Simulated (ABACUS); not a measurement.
The system is SnSb.

```
Sb Sn
1.0
     0.00000    3.06500    3.06500
     3.06500    0.00000    3.06500
     3.06500    3.06500    0.00000
Sb Sn
1 1
Direct
  0.50000 0.50000 0.50000
  0.00000 0.00000 0.00000
```

Measurements of this composition are mostly on another form, of space group No. 166.

| Item | Value |
| --- | --- |
| Program | ABACUS 3.10.1 |
| Task | single point |
| Functional | PBE |
| Potentials or basis | PseudoDojo NC SR 0.4.1 PBE standard |
| Cutoff | 1102 eV |
| Density cutoff | 4408 eV |
| Basis | plane waves |
| k mesh | 8 × 8 × 8 |
| Occupations | fermi-dirac, width 0.05 eV |
| Spin | no spin polarisation |

On this cell: pressure 1.6 GPa; largest force zero by symmetry; band gap on the k mesh none (metal or under the smearing width).

The same run follows on a disturbed copy (atoms moved at random, drawn with an rms of 0.05 Å):

```xyz
2
Lattice="0.0000 3.0650 3.0650 3.0650 0.0000 3.0650 3.0650 3.0650 0.0000" Properties=species:S:1:pos:R:3 pbc="T T T"
Sb    3.0768    3.0675    3.0733
Sn    0.0443   -0.0025   -0.0040
```

Q: What changes?

A: The energy (extrapolated to zero smearing) moves by +0.7 meV/atom; pressure 1.6 GPa; largest force 0.070 eV/Å; band gap on the k mesh none (metal or under the smearing width).

Forces on the atoms (eV/Å):
```
Sb   0.065 -0.010 -0.024
Sn  -0.065  0.010  0.024
```

Stress tensor (GPa, compression positive):
```
1.69 0.00 0.00
0.00 1.59 0.00
0.00 0.00 1.60
```

Timing: of two timed runs behind this (PBE single point; inputs of 2 atoms), the shorter needed 6.8 s of wall time and the longer 51 s, on 4 MPI ranks of Intel Xeon 6975P-C (Granite Rapids). Launch command: `OMP_NUM_THREADS=1 mpirun -np 4 abacus > log`. The hosts were shared with other jobs, which can slow a run.
